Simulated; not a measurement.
# Si3Mo5 — 97Mo nuclear quadrupole resonance

Cell: an entry of the Crystallography Open Database (COD), taken as it stands.

```
Si Mo
1.0
    -4.81000    4.81000    2.45000
     4.81000   -4.81000    2.45000
     4.81000    4.81000   -2.45000
Si Mo
6 10
Direct
  0.75000 0.75000 0.00000
  0.25000 0.25000 0.00000
  0.17000 0.67000 0.84000
  0.67000 0.83000 0.50000
  0.83000 0.33000 0.16000
  0.33000 0.17000 0.50000
  0.25000 0.75000 0.50000
  0.75000 0.25000 0.50000
  0.72300 0.57400 0.29700
  0.57400 0.27700 0.85100
  0.27700 0.42600 0.70300
  0.42600 0.72300 0.14900
  0.77700 0.07400 0.85100
  0.92600 0.77700 0.70300
  0.22300 0.92600 0.14900
  0.07400 0.22300 0.29700
```

Sites (sets of like atoms) are named by element and the number of their first atom in this list.

All values are calculated (DFT, PBE, plane waves and PAW (field gradients read without the response of the frozen cores, which leaves them typically 4 to 6 % off), scalar-relativistic, 420 eV cutoff, Γ-centred 7×7×7 k-points, Fermi–Dirac smearing 0.05 eV), not measured.

97Mo: I = 5/2, Q = 255.0 mb (year-2017 value). Static lattice, zero field.

Sites with a gradient: Mo7 (atoms 7, 8; 10 Mo at 2.45–3.02 Å, 4 Si at 2.62 Å); Mo9 (atoms 9, 10, 11, 12, 13, 14, …; 6 Si at 2.51–2.81 Å, 9 Mo at 2.76–3.20 Å).

Problem. The simulated spectrum has lines at 1.15, 2.29, 5.99, 6.96, 12.9 MHz. Sort them into the sets that belong together, and say which site each set most likely comes from.

Solution. For I = 5/2 and η = 0 the lines are 3|C_Q|/20 and twice that; η pulls their ratio below 2. At large η the states mix, and weaker lines appear at sums of the main ones; lines under 5 % of the strongest are left out. Mo7: 1.15, 2.29 MHz (|C_Q| = 7.65 MHz, η = 0.00). Mo9: 5.99, 6.96, 12.9 MHz (|C_Q| = 25.6 MHz, η = 0.82).

The sites follow from the calculation. An axis of threefold or higher order runs through Mo7, so V_zz lies along it and η is zero.

The largest force is 0.4 eV/Å, so the atoms aren't at the calculated equilibrium and relaxing them would move these values. With no gap above 0.1 eV, as in a metal, the gradients can converge slowly in k. Without spin–orbit coupling (the program notes it for Mo) the gradients can shift by some per cent, and by up to a factor of two, as the program warns.

The run behind this (16 atoms in its input) took 34 s of wall time on one thread of AMD EPYC 9R14 (Zen 4), with a peak memory of 0.92 GiB. Command: `dft run input.yaml --threads 1 --pin off --max-ram 3072MiB --backend cpu --events-out ev --progress --plain --runs-dir out`. The host was shared, so the time is rough. The program was a development build.
